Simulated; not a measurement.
## NaYSe2: what symmetry allows forces and stress to be

```xyz
4
Lattice="1.7030 1.5168 7.1004 -2.2717 1.5954 7.2563 -0.2163 -2.2919 7.0373" Properties=species:S:1:pos:R:3 pbc="T T T"
Na    0.0000    0.0000    0.0000
Y    -0.3925    0.4101   10.6970
Se   -0.6049    0.6897   16.2345
Se   -0.1801    0.1306    5.1596
```

These are results of DFT PBE, scalar-relativistic, plane waves, PAW, not measurements.

Cutoff 420 eV; k points 9×9×9 on the computed 4-atom cell (Γ-centred); Gaussian smearing, width 0.02 eV; no spin polarisation.

This distorted cell has space group P-1, with 2 operations.

Task: Without a calculation: in which directions can each atom feel a force?

Result: A force must be left unchanged by every operation that keeps its atom in place, so it lies in the space that those operations leave fixed. Atoms that the group maps onto each other feel forces of one size.
```
atom site symmetry operations at the site equivalent to atom allowed force (Cartesian)
 Na1             -1                       2                   1                       none
  Y2             -1                       2                   2                       none
 Se3              1                       1                   3              any direction
 Se4              1                       1                   3              any direction
```

That leaves 3 independent force components of 12. A relaxation in this cell that keeps the symmetry moves the atoms in these directions alone.

Task: And the stress tensor?

Result: It must be invariant under the point group, which leaves 6 independent components.

Task: Do the computed values obey this?

Result: Yes. Forces (eV/Å):
```
Na1  0.000  0.000  0.000
Y2   0.000  0.000  0.000
Se3 -0.455 -0.113 -0.118
Se4  0.455  0.113  0.118
```

Stress (GPa, compression positive, xx yy zz yz xz xy): 2.46 -4.71 -0.43 -0.54 2.72 1.63. The program imposes the same operations on density, forces and stress, so this confirms the analysis and is no independent test of the calculation.

Timing: the PBE single point behind this (4 atoms in its input) took 70 s (wall time) on one thread (processor not recorded). Command: `dft run input.yaml --threads 1 --pin off --max-ram 1331MiB --backend cpu --events-out ev --progress --plain --runs-dir out`. The program was a development build.
